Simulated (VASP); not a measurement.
# FeCo: energy at fixed spin moment

FeCo, Pm-3m (no. 221), 2 atoms in the cell. PBE, fixed spin moment; PAW potentials Co, Fe (PBE set).

Volume against the source cell: 1.

## Input

INCAR.step1:
```
SYSTEM = FeCo
PREC     = Accurate       ! precision mode
ENCUT    = 450            ! plane-wave cutoff, eV
EDIFF    = 1E-7           ! SCF threshold, eV
NELM     = 200            ! most SCF steps
ALGO     = Normal         ! electronic algorithm
ISMEAR   = 1              ! smearing method
SIGMA    = 0.1            ! smearing width, eV
LREAL    = .FALSE.        ! projectors in reciprocal space
LASPH    = .TRUE.         ! aspherical terms in the spheres
LMAXMIX  = 4              ! l up to which the mixer works
LORBIT   = 11             ! projections on sites
LWAVE    = .FALSE.        ! write WAVECAR
LCHARG   = .FALSE.        ! write CHGCAR
GGA      = PE             ! functional
ISPIN    = 2              ! spin polarisation
ISIF     = 2              ! what is computed and relaxed
NUPDOWN  = 0.0            ! fixed moment
MAGMOM   = 0 0            ! initial moments
```

INCAR.step2, as INCAR.step1 but for:
```
- NUPDOWN = 0.0
- MAGMOM = 0 0
+ NUPDOWN = 0.7
+ MAGMOM = 0.35 0.35
```

INCAR.step3 to INCAR.step9 change the same tags again: MAGMOM = 0.7 0.7, 1.05 1.05, 1.4 1.4, 1.75 1.75, 2.1 2.1, 2.45 2.45, 2.8 2.8; NUPDOWN = 1.4, 2.1, 2.8, 3.5, 4.2, 4.9, 5.6.

INCAR.step10, as INCAR.step9 but for:
```
- NUPDOWN = 5.6
```

KPOINTS:
```
k-points
0
Gamma
  14 14 14
```

POSCAR:
```
FeCo
1.0
    2.8570000000      0.0000000000      0.0000000000
    0.0000000000      2.8570000000      0.0000000000
    0.0000000000      0.0000000000      2.8570000000
Co Fe
1 1
Direct
    0.0000000000      0.0000000000      0.0000000000
    0.5000000000      0.5000000000      0.5000000000
```

Commands (each step's output is kept before the next begins):
```
cat potpaw_PBE.64/Co/POTCAR potpaw_PBE.64/Fe/POTCAR > POTCAR
cp INCAR.step1 INCAR
mpirun -np 4 vasp_std > vasp.out
rm WAVECAR CHG
cp INCAR.step2 INCAR
mpirun -np 4 vasp_std > vasp.out
rm WAVECAR CHG
cp INCAR.step3 INCAR
mpirun -np 4 vasp_std > vasp.out
rm WAVECAR CHG
cp INCAR.step4 INCAR
mpirun -np 4 vasp_std > vasp.out
rm WAVECAR CHG
cp INCAR.step5 INCAR
mpirun -np 4 vasp_std > vasp.out
rm WAVECAR CHG
cp INCAR.step6 INCAR
mpirun -np 4 vasp_std > vasp.out
rm WAVECAR CHG
cp INCAR.step7 INCAR
mpirun -np 4 vasp_std > vasp.out
rm WAVECAR CHG
cp INCAR.step8 INCAR
mpirun -np 4 vasp_std > vasp.out
rm WAVECAR CHG
cp INCAR.step9 INCAR
mpirun -np 4 vasp_std > vasp.out
rm WAVECAR CHG
cp INCAR.step10 INCAR
mpirun -np 4 vasp_std > vasp.out
```

## Result

- Moment at the minimum, by a parabola in the squared moment through the lowest point and its neighbours (muB per cell): 4.53
- Energy there by the same parabola, against the smallest moment (meV/atom): -617.1
- Moment left free (muB per cell): 4.54
- Energy at the first moment above zero (meV/atom): -61.2

Energy at fixed total moment:

| Moment (muB per cell) | Energy (meV/atom) | Pressure (GPa) |
|---|---|---|
| 0.00 | 0.0 | -21.1 |
| 0.70 | -61.2 | -18.3 |
| 1.40 | -121.4 | -18.8 |
| 2.10 | -226.5 | -16.5 |
| 2.80 | -343.8 | -14.1 |
| 3.50 | -471.8 | -10.6 |
| 4.20 | -599.4 | -5.8 |
| 4.90 | -591.6 | 0.6 |
| 5.60 | -283.1 | 9.9 |

Limits: Only the total moment is fixed, so points can lie on different arrangements of the site moments.

VASP 6.6.1 took 319 s on 4 cores (AMD EPYC 7R43 (Zen 3)), a shared host.
